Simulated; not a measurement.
Input and command of a calculation (plane waves; scalar-relativistic PAW potentials unless the input names others):

```yaml
crystal:
  lattice:
    - [2.5205910259, 0.0, 0.0]
    - [-1.260295513, 2.182895861, 0.0]
    - [0.0, 0.0, 4.1165232698]
  atoms:
    - { symbol: Cu, position: [0.4077206489, 0.6666666667, 0.25] }
    - { symbol: Cu, position: [0.5922793511, 0.3333333333, 0.75] }
basis:
  ecutwfc: 420
kpoints:
  mp_grid: { grid: [30, 30, 14] }
hamiltonian:
  xc: pbesol
  hubbard: { sites: [{ species: Cu, l: f, u_eff: 4.0 }] }
scf:
  occupations: { method: gaussian, width: 0.15 }
  max_iter: 60
output:
  forces: true
  eigenvalues: true
  stress: true
```

```bash
dft run input.yaml --threads 2 --pin off --max-ram 5120MiB --backend cpu --events-out ev --progress --plain --runs-dir out
```

Question: Will this input run?

Answer: The program refuses it, because of a U on a shell that isn't there (hamiltonian.hubbard: not typed → {"sites": [{"species": "Cu", "l": "f", "u_eff": 4.0}]}). Without that key it is accepted.

Abridged log:
```
Error: inconsistent input (hamiltonian.hubbard.sites[].l, hamiltonian.hubbard.sites[].shell): the file of Cu doesn't list 4f, and it can't be added: PBE doesn't bind the shell 4f of the free atom, whose level lies at +1.10 eV. Type an atom or ion with it (hamiltonian.pseudopotentials.projection_atoms), take another file or name another shell
```

Cost: 1 run of about 0.0068 core-minutes, on Intel Xeon Processor @ 2.50GHz (Skylake/Cascade Lake) (shared hosts).